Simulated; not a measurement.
The system is InRh.

```
In Rh
1.0
     3.19600    0.00000    0.00000
     0.00000    3.19600    0.00000
     0.00000    0.00000    3.19600
In Rh
1 1
Direct
  0.50000 0.50000 0.50000
  0.00000 0.00000 0.00000
```

* Program: an electronic-structure code
* Task: relaxation of cell and atoms
* Functional: BLYP
* Potentials or basis: built-in PAW
* Cutoff: 420 eV (not typed: the program's choice for these potentials)
* k mesh: 8 × 8 × 8
* Occupations: fermi-dirac, width 0.05 eV
* Spin: no spin polarisation

At the start: volume 16.32 Å³/atom.

Question: How do energy, volume and symmetry change on relaxing?

Answer: It ends after 6 steps and the volume is 17.94 Å³/atom (+9.9 %); space group Pm-3m (No. 221, to 0.05 Å).

The path:
```csv
step,energy change (eV),largest force (eV/Å),volume (Å³)
1,0.0000,0.0000,32.65
2,-0.1054,0.0000,37.66
3,-0.1351,0.0000,36.23
4,-0.1365,0.0000,35.84
5,-0.1365,0.0000,35.88
6,-0.1379,0.0000,35.88
```

Final structure:
```xyz
2
Lattice="3.2984 0.0000 0.0000 0.0000 3.2984 0.0000 0.0000 0.0000 3.2984" Properties=species:S:1:pos:R:3 pbc="T T T"
In    1.6492    1.6492    1.6492
Rh    0.0000    0.0000    0.0000
```

Caveat: the plane-wave basis is chosen anew once the cell has moved, so the energies of steps on either side of that aren't comparable; the PAW data sets come from PBE, with cores solved anew for the run's functional, which leaves a small shift of forces and pressure.

The BLYP cell relaxation behind this (2 atoms in its input) took 12 s on 2 threads of Intel Xeon at 2.5 GHz (Skylake/Cascade Lake), with a peak memory of 0.36 GiB. Command: `dft run input.yaml --threads 2 --pin off --max-ram 5632MiB --backend cpu --events-out ev --progress --plain --runs-dir out`. The host was shared, and the program was a development build.
